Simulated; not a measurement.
# SiO2 with an O vacancy: Gradients around a point defect

Defect: an O vacancy, neutral cell, 53 atoms; a supercell of SiO2 (quartz type, P3_121) built from an entry of the Crystallography Open Database (COD), with the ions relaxed around the defect (PBE).

```yaml
crystal:
  lattice:
    - [7.16250, 4.13527, 0.00000]
    - [-7.16250, 4.13527, 0.00000]
    - [0.00000, 0.00000, 10.60920]
  atoms:
    - { symbol: Si, position: [0.16540, 0.87261, 0.40223] }
    - { symbol: Si, position: [0.15430, 0.85011, 0.91535] }
    - { symbol: Si, position: [0.47975, 0.50879, 0.41990] }
    - { symbol: Si, position: [0.48722, 0.51158, 0.91838] }
    - { symbol: Si, position: [0.82164, 0.18167, 0.41543] }
    - { symbol: Si, position: [0.81522, 0.18658, 0.91673] }
    - { symbol: Si, position: [0.14885, 0.29263, 0.08885] }
    - { symbol: Si, position: [0.15216, 0.30727, 0.58833] }
    - { symbol: Si, position: [0.48482, 0.97120, 0.08423] }
    - { symbol: Si, position: [0.48660, 0.97370, 0.58214] }
    - { symbol: Si, position: [0.82334, 0.63575, 0.08116] }
    - { symbol: Si, position: [0.83416, 0.65788, 0.57604] }
    - { symbol: Si, position: [0.33072, 0.13859, 0.26657] }
    - { symbol: Si, position: [0.36608, 0.18325, 0.74932] }
    - { symbol: Si, position: [0.69683, 0.84383, 0.24597] }
    - { symbol: Si, position: [0.69323, 0.84809, 0.74944] }
    - { symbol: Si, position: [0.03340, 0.51442, 0.24872] }
    - { symbol: Si, position: [0.02759, 0.51877, 0.74898] }
    - { symbol: O, position: [0.23205, 0.06128, 0.86543] }
    - { symbol: O, position: [0.55569, 0.71007, 0.35426] }
    - { symbol: O, position: [0.56302, 0.72150, 0.86580] }
    - { symbol: O, position: [0.89827, 0.39116, 0.36362] }
    - { symbol: O, position: [0.88851, 0.39585, 0.86281] }
    - { symbol: O, position: [0.20483, 0.14590, 0.14857] }
    - { symbol: O, position: [0.23833, 0.17705, 0.63016] }
    - { symbol: O, position: [0.57198, 0.84282, 0.12761] }
    - { symbol: O, position: [0.55886, 0.83576, 0.63262] }
    - { symbol: O, position: [0.90448, 0.50505, 0.13007] }
    - { symbol: O, position: [0.91393, 0.52500, 0.62593] }
    - { symbol: O, position: [0.27524, 0.83766, 0.03150] }
    - { symbol: O, position: [0.27835, 0.85829, 0.52513] }
    - { symbol: O, position: [0.61110, 0.50342, 0.03427] }
    - { symbol: O, position: [0.62266, 0.52001, 0.52859] }
    - { symbol: O, position: [0.93928, 0.17613, 0.03201] }
    - { symbol: O, position: [0.94571, 0.17360, 0.53156] }
    - { symbol: O, position: [0.45583, 0.34860, 0.32201] }
    - { symbol: O, position: [0.49803, 0.39392, 0.79922] }
    - { symbol: O, position: [0.82689, 0.05231, 0.30195] }
    - { symbol: O, position: [0.81901, 0.05963, 0.80097] }
    - { symbol: O, position: [0.16273, 0.72584, 0.29751] }
    - { symbol: O, position: [0.16562, 0.72859, 0.79905] }
    - { symbol: O, position: [0.48406, 0.09167, 0.20455] }
    - { symbol: O, position: [0.49764, 0.10313, 0.70075] }
    - { symbol: O, position: [0.83159, 0.76640, 0.19828] }
    - { symbol: O, position: [0.83397, 0.78089, 0.69601] }
    - { symbol: O, position: [0.16409, 0.43153, 0.20272] }
    - { symbol: O, position: [0.15254, 0.42621, 0.70941] }
    - { symbol: O, position: [0.27837, 0.45319, 0.47942] }
    - { symbol: O, position: [0.27762, 0.42184, 0.97320] }
    - { symbol: O, position: [0.61306, 0.10651, 0.46763] }
    - { symbol: O, position: [0.60612, 0.11082, 0.97040] }
    - { symbol: O, position: [0.95499, 0.79662, 0.46007] }
    - { symbol: O, position: [0.94220, 0.76896, 0.96413] }
```

Atom numbers follow the list; atoms alike are taken as one site, whose name carries the number of the first.

The vacancy sits at fractional position (0.2320, 0.0561, 0.3650).

The numbers come from a DFT calculation (PBE, plane waves and PAW (field gradients read without the response of the frozen cores, which leaves them typically 4 to 6 % off), scalar-relativistic, 420 eV cutoff, Γ-centred 3×3×2 k-points, Fermi–Dirac smearing 0.01 eV).

V_zz is the principal component of the electric field gradient with the largest magnitude, η = (V_xx − V_yy)/V_zz and C_Q = eQV_zz/h.

Moments used: Q(17O) = -25.58 mb. A dash for C_Q marks nuclei without such a moment.

Task: What gradients do the nuclei at and around the defect feel?

Result: The run is not spin-polarised.

| site | atoms alike | distance (Å) | V_zz (10²¹ V/m²) | η | C_Q (MHz) |
| --- | --- | --- | --- | --- | --- |
| Si13 | 1 | 1.29 | -2.65 | 0.46 | – |
| Si1 | 1 | 1.39 | -3.26 | 0.31 | – |
| O36 | 1 | 2.24 | 9.63 | 0.27 | -5.96 |
| O52 | 1 | 2.44 | 9.86 | 0.27 | -6.10 |
| O24 | 1 | 2.46 | 9.65 | 0.16 | -5.97 |
| O31 | 1 | 2.52 | 8.90 | 0.36 | -5.51 |
| O42 | 1 | 2.59 | 8.76 | 0.34 | -5.42 |
| O40 | 1 | 2.60 | 9.05 | 0.24 | -5.60 |
| O25 | 1 | 2.98 | 8.74 | 0.38 | -5.40 |
| Si6 | 1 | 6.28 | -0.50 | 0.17 | – |
| O21 | 1 | 7.13 | 9.44 | 0.30 | -5.84 |

The nearest sites are listed, then the nearest (where missing) and the farthest of each element: 11 of 53 sites, with |V_zz| up to 9.55 on the others.

In the pure host the sites of O and Si aren't cubic and carry a gradient already, which isn't given here, so their values aren't the defect's effect alone.

The defect repeats with the cell of 53 atoms, so it feels its images. Si6 and O21 lie about as near to a second image as to the first, so V_zz and η there (zeros too) aren't those beside a lone defect. The cell keeps the host's lattice, and with the defect in it the PBE pressure is 6 GPa.

The run behind this (53 atoms in its input) took 3.4 min on 4 threads of Intel Xeon Platinum 8375C (Ice Lake), with a peak memory of 3.2 GiB. Launch command: `dft run input.yaml --threads 4 --pin off --max-ram 8192MiB --backend cpu --events-out ev --progress --plain --runs-dir out`. The machine was shared, and the program was a development build.
